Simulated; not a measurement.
# TlPd3 under changes of volume

One of the cells (16.652 Å³/atom); the others are scaled copies at fixed shape and fractional positions:

```
Tl Pd
1.0
     4.04772    0.00000    0.00000
     0.00000    4.04772    0.00000
     0.00000    0.00000    4.06540
Tl Pd
1 3
Cartesian
  0.0000 0.0000 0.0000
  0.0000 2.0239 2.0327
  2.0239 0.0000 2.0327
  2.0239 2.0239 0.0000
```

The cell comes from a database or a generator and needn't be the stable form of this composition.

```yaml
Program: an electronic-structure code
Functional: PBE
Potentials_or_basis: built-in PAW
Cutoff: "420 eV (not typed: the program's choice for these potentials)"
k_mesh: 7 × 7 × 7
Occupations: fermi-dirac, width 0.05 eV
Spin: no spin polarisation
```

```csv
volume (Å³/atom),energy over the lowest point (meV/atom),pressure (GPa)
15.653,57.07,14.5
15.986,31.54,10.3
16.319,14.15,6.6
16.652,?,?
16.985,0.00,0.6
17.318,1.60,-1.9
17.651,8.05,-4.1
```

Question: What does the run at 16.652 Å³/atom give?

Answer: Energy over the lowest point 3.93 meV/atom; pressure 3.4 GPa.

Worked out: A Birch-Murnaghan fit of order 3 (a polynomial in V^(-2/3)) to the other rows has its minimum at 17.05 Å³/atom with B0 = V·E''(V) = 133 GPa and B' = 5.7 at fixed shape and positions, which overstates the stiffness. It gives 3.93 meV/atom at 16.652 Å³/atom, against the run's 3.93, and -dE/dV = 3.3 GPa, against 3.4.

Energies are extrapolated to zero smearing.

Run times: 7 timed runs behind this (PBE single point; inputs of 4 atoms) took 2.2 to 3.5 s of wall time each (median 2.3 s), on 2 threads of Arm Neoverse V2. Launch command: `dft run input.yaml --threads 2 --pin off --max-ram 5120MiB --backend cpu --events-out ev --progress --plain --runs-dir out`. The hosts were shared, so the times are rough. The program was a development build.
